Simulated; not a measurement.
A run of the program is set up as follows.

Contents of input.yaml:

```yaml
crystal:
  lattice:
    - [0.0, 3.08, 3.08]
    - [3.08, 0.0, 3.08]
    - [3.08, 3.08, 0.0]
  atoms:
    - { symbol: Te, position: [0.5, 0.5, 0.5] }
    - { symbol: In, position: [0.0, 0.0, 0.0] }
hamiltonian:
  xc: revpbe
  pseudopotentials: { kind: paw }
  dispersion: d4
kpoints:
  mp_grid: { grid: [8, 8, 8] }
scf:
  occupations: { method: fermi_dirac, width: 0.05 }
output:
  forces: true
  stress: true
relax:
  f_tol: 0.01
  max_steps: 40
  cell: { stress_tol: 0.05 }
```

Potentials or basis: built-in PAW.

Command:

```bash
$ dft run input.yaml --threads 2 --pin off --max-ram 5632MiB --backend cpu --events-out ev --progress --plain --runs-dir out
```

**Question.** Predict the space group after relaxing (to 0.05 Å).

**Answer.** Fm-3m (No. 225).

**Question.** Estimate the relaxed volume.

**Answer.** 29.58 Å³/atom.

**Question.** Predict the relaxed cell.

**Answer.** a = 4.374 Å, b = 4.374 Å, c = 4.374 Å, α = 60.00°, β = 60.00°, γ = 60.00°.

Final structure:
```xyz
2
Lattice="0.0000 3.0927 3.0927 3.0927 0.0000 3.0927 3.0927 3.0927 0.0000" Properties=species:S:1:pos:R:3 pbc="T T T"
Te    3.0927    3.0927    3.0927
In    0.0000    0.0000    0.0000
```

Caveat: the PAW data sets come from PBE, with cores solved anew for the run's functional, which leaves a small shift of forces and pressure. The run has no spin-orbit coupling, so splittings on Te are missing.

Cost: the revPBE+D4 cell relaxation behind this (2 atoms in its input) needed 2.8 s of wall time on 2 threads of Arm Neoverse V2, with a peak memory of 0.35 GiB. The host was shared, and the program was a development build.
